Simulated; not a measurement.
AlGaN2 (P3m1) from a database of computed structures (r2SCAN geometry), in the program:

```cif
data_structure
_symmetry_space_group_name_H-M 'P3m1'
_symmetry_Int_Tables_number 156
_cell_length_a 3.1434
_cell_length_b 3.1434
_cell_length_c 5.0930
_cell_angle_alpha 90.000
_cell_angle_beta 90.000
_cell_angle_gamma 120.000
_cell_volume 43.58
loop_
_atom_site_label
_atom_site_type_symbol
_atom_site_symmetry_multiplicity
_atom_site_Wyckoff_symbol
_atom_site_fract_x
_atom_site_fract_y
_atom_site_fract_z
_atom_site_occupancy
Al1 Al 1 a 0.00000 0.00000 0.99933 1
Ga1 Ga 1 c 0.66667 0.33333 0.49733 1
N1 N 1 c 0.66667 0.33333 0.11218 1
N2 N 1 a 0.00000 0.00000 0.62757 1
```

G0W0@r2SCAN with 163 empty bands, a screening cutoff of 140 eV and a 6×6×4 mesh (PAW, contour deformation) gives 4.554 eV over the mesh points, from an r2SCAN gap of 3.394 eV; it sums over 176 bands with 147 plane waves in the screening and a wave cutoff of 500 eV. No extrapolation in bands, cutoff or mesh was made for G0W0. Calculated for a static, non-magnetic cell.

**Question.** Another run gave a Kohn-Sham gap of 3.394 eV and a G0W0 gap of 4.561 eV, summing over 314 bands with 313 plane waves in the screening and a wave cutoff of 500 eV. What was changed?

**Answer.** Empty bands 301, screening cutoff 210 eV. The counts of bands and plane waves show that both rose or fell; the cutoff follows only within a few eV.

**Question.** Another run gave a Kohn-Sham gap of 3.394 eV and a G0W0 gap of 4.452 eV, summing over 83 bands with 67 plane waves in the screening and a wave cutoff of 500 eV. What was changed?

**Answer.** Empty bands 70, screening cutoff 80 eV. The counts of bands and plane waves show that both rose or fell; the cutoff follows only within a few eV.

With a shallow d shell on the cation, G0W0 converges slowly in bands and cutoff, so these values are in doubt.

Time and hardware: 3 timed runs behind this (inputs of 4 atoms) took 56 s to 16 min of wall time each, on 2 threads of Arm Neoverse V1. Launch command: `dft run input.yaml --threads 2 --pin off --max-ram 3686MiB --backend cpu --events-out ev --progress --plain --runs-dir out`. The hosts were shared with other jobs. The program was a development build.
